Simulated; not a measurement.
Input and command of a calculation (plane waves; scalar-relativistic PAW potentials unless the input names others):

```yaml
crystal:
  lattice:
    - [4.7833655698, 0.0191174889, 0.0063762879]
    - [-0.0191174889, -4.7421986909, -0.2489852981]
    - [-0.0063762879, -0.2489852981, -4.8707844144]
  atoms:
    - { symbol: B, position: [0.0016337464, 0.4917909774, 0.4843059837] }
    - { symbol: B, position: [0.4911271842, -0.0129191594, 0.4953728504] }
    - { symbol: B, position: [0.5073515918, 0.5166385769, -0.0094981105] }
    - { symbol: B, position: [0.0214604364, -0.0142293226, 0.0067332274] }
    - { symbol: As, position: [0.7401582796, 0.7408110385, 0.7487900963] }
    - { symbol: As, position: [0.2432826418, 0.2622904397, 0.7670599053] }
    - { symbol: As, position: [0.251424109, 0.7498205106, 0.2473766903] }
    - { symbol: As, position: [0.7435620108, 0.2657969389, 0.2598593571] }
basis:
  ecutwfc: 420
  ecutrho_ratio: 0
kpoints:
  mp_grid: { grid: [6, 6, 6] }
hamiltonian:
  xc: lda
scf:
  occupations: { method: gaussian, width: 0.05 }
  max_iter: 80
output:
  forces: true
  eigenvalues: true
  stress: true
```

```bash
dft run input.yaml --threads 2 --pin off --max-ram 5120MiB --backend cpu --events-out ev --progress --plain --runs-dir out
```

Problem. What will the program do with this input?

Solution. The program refuses it, because of a density cutoff too low for products of the waves, which reach up to 4 times the waves' cutoff (basis.ecutrho_ratio: not typed → 0). Without that key it is accepted.

Abridged log:
```
Error: invalid value for `basis.ecutrho_ratio`: must be in [1, 1024]; got 0
```